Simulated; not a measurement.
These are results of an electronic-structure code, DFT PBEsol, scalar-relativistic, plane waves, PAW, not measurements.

Cutoff 420 eV; k points 8×8×8 on the computed 2-atom cell (Γ-centred); Gaussian smearing, width 0.02 eV; no spin polarisation.

Structure with the computed forces (eV/Å) in the last three columns:

```xyz
2
Lattice="0.1183 3.0431 2.9427 3.0962 0.0785 2.9826 3.1561 3.1428 0.0186" Properties=species:S:1:pos:R:3:forces:R:3 pbc="T T T" pressure_GPa=-1.00
Mg   -0.1071    0.1048    0.0068    1.0740   -1.0240    0.7980
Se    1.6997    1.4613    1.4792   -1.0740    1.0240   -0.7980
```

Stress tensor (GPa, compression positive):

```
-1.66 -3.07  2.95
-3.07 -1.57 -3.31
 2.95 -3.31  0.23
```

This zinc-blende form isn't the usual stable structure of the compound.

The PBEsol single point behind this (2 atoms in its input) took 20 s on one thread (processor not recorded). The program was a development build.
